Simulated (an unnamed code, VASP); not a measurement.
# EuO: VASP beside the unnamed code

```
Eu O
1.0
     0.00000    2.55469    2.55469
     2.55469    0.00000    2.55469
     2.55469    2.55469    0.00000
Eu O
1 1
Direct
  0.00000 0.00000 0.00000
  0.50000 0.50000 0.50000
```

Change from the starting cell: volume scaled by 0.98.

Alike in both runs: task single point; functional PBEsol; k mesh 9 × 9 × 9; occupations fermi-dirac, width 0.05 eV; collinear spin, ferromagnetic start.

|  | VASP | unnamed code |
| --- | --- | --- |
| version | VASP 6.6.1 | unnamed code |
| potentials or method | VASP PAW PBE potentials, release 64 (Eu, O) | unnamed-code PAW |
| plane-wave cutoff (eV) | 520 | 420 |
| valence electrons in the cell | 23 | 23 |

The unnamed code gave:

| Property | Result |
| --- | --- |
| gap on the k mesh at the Fermi level (eV) | none |
| pressure (GPa) | -7.7 |
| net moment per atom (μB) | 3.48 |
| size of the moment on the site where the two differ most (μB) | 0.08 |

Q: Estimate VASP's values.

A: gap on the k mesh at the Fermi level (eV): none; pressure (GPa): -8.1; net moment per atom (μB): 3.47; size of the moment on the site where the two differ most (μB): 0.10.

Site moments also hang on the region over which each program counts them. A gap of «none» marks a metal or a gap that the smearing closes.

Caveats: spin-orbit coupling is left out, which moves the levels of the heavy elements; a cell with one magnetic atom can't hold antiferromagnetic order, which such compounds often take; without U or exact exchange the f levels are misplaced, which can close gaps and shift moments and volumes; the PAW data sets were made with another functional, which shifts forces and pressure a little (VASP); the pressure holds a Pulay correction of +0.5 GPa for the finite cutoff (unnamed code); the PAW data sets come from PBE, with cores solved anew for the run's functional, which leaves a small shift of forces and pressure (unnamed code). The state reached can hang on the start; a lower one may exist.

Run times:

- unnamed code: 5.2 s of wall time on 1 thread of an Intel Xeon at 2.3 GHz, started by `dft run input.yaml --threads 1 --pin off --max-ram 3584MiB --backend cpu --events-out ev --progress --plain --runs-dir out`.

Each run was timed once on a host shared with other jobs, which can slow it. A time includes anything else that the run computed. The unnamed code was a development build.
